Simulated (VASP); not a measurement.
Crystal: MoSe2.

```
Mo Se
1.0
     1.66007    0.95844    6.85979
    -1.66007    0.95844    6.85979
     0.00000   -1.91688    6.85979
Mo Se
1 2
Cartesian
  0.0000 0.0000 13.7215
  0.0000 0.0000 8.5167
  0.0000 0.0000 5.2079
```

Measurements of this composition are mostly on another form, of space group No. 194.

* Program: VASP 6.6.1
* Task: relaxation of cell and atoms
* Functional: PBE
* Dispersion: D3(BJ)
* Potentials or basis: VASP PAW PBE potentials, release 64 (Mo_sv, Se)
* Cutoff: 600 eV
* k mesh: 8 × 8 × 8
* Occupations: fermi-dirac, width 0.02 eV
* Spin: no spin polarisation

At the start: pressure -1.6 GPa; volume 21.83 Å³/atom.

Q: How do energy, volume and symmetry change on relaxing?

A: Over 23 steps the energy falls by 21.8 meV/atom and the volume is 19.71 Å³/atom (-9.7 %); space group R3m (No. 160, to 0.05 Å).

Step by step:
```
step  energy change (eV)  largest force (eV/Å)  pressure (GPa)  volume (Å³)
   1              0.0000                0.2445           -1.61        65.49
   2             -0.0128                0.4256            1.20        63.43
   3             -0.0133                0.3921            0.72        63.75
   4             -0.0191                0.0428           -0.71        63.45
   5             -0.0199                0.0735           -0.36        63.53
   6             -0.0280                0.0754           -0.32        62.99
   7             -0.0491                0.1213           -0.05        61.36
   8             -0.0612                0.2125            1.36        58.09
   9             -0.0635                0.2070            0.87        59.14
  10             -0.0584                0.3759           -1.96        59.53
  11             -0.0654                0.0445           -0.11        59.27
  12             -0.0654                0.0421           -0.11        59.28
  13             -0.0654                0.0681            0.01        59.18
  14             -0.0655                0.0164           -0.06        59.23
  15             -0.0655                0.0225            0.10        59.16
  16             -0.0655                0.0110            0.02        59.19
  17             -0.0655                0.0109            0.01        59.20
  18             -0.0655                0.0106            0.03        59.20
  19             -0.0655                0.0110            0.00        59.20
  20             -0.0655                0.0087           -0.02        59.20
  21             -0.0655                0.0072           -0.01        59.19
  22             -0.0655                0.0083           -0.02        59.16
  23             -0.0655                0.0011            0.02        59.14
```

Final structure:
```yaml
crystal:
  lattice:
    - [1.64191, 0.94796, 6.33255]
    - [-1.64191, 0.94796, 6.33255]
    - [0.00000, -1.89591, 6.33255]
  atoms:
    - { symbol: Mo, position: [0.66682, 0.66682, 0.66682] }
    - { symbol: Se, position: [0.42146, 0.42146, 0.42146] }
    - { symbol: Se, position: [0.24538, 0.24538, 0.24538] }
```

The PBE+D3(BJ) cell relaxation behind this (3 atoms in its input) took 34 min on one MPI rank of Intel Xeon Platinum 8488C (Sapphire Rapids). The command was `mpirun -np 1 vasp_std > vasp.out`. The host was shared, so the time is rough.
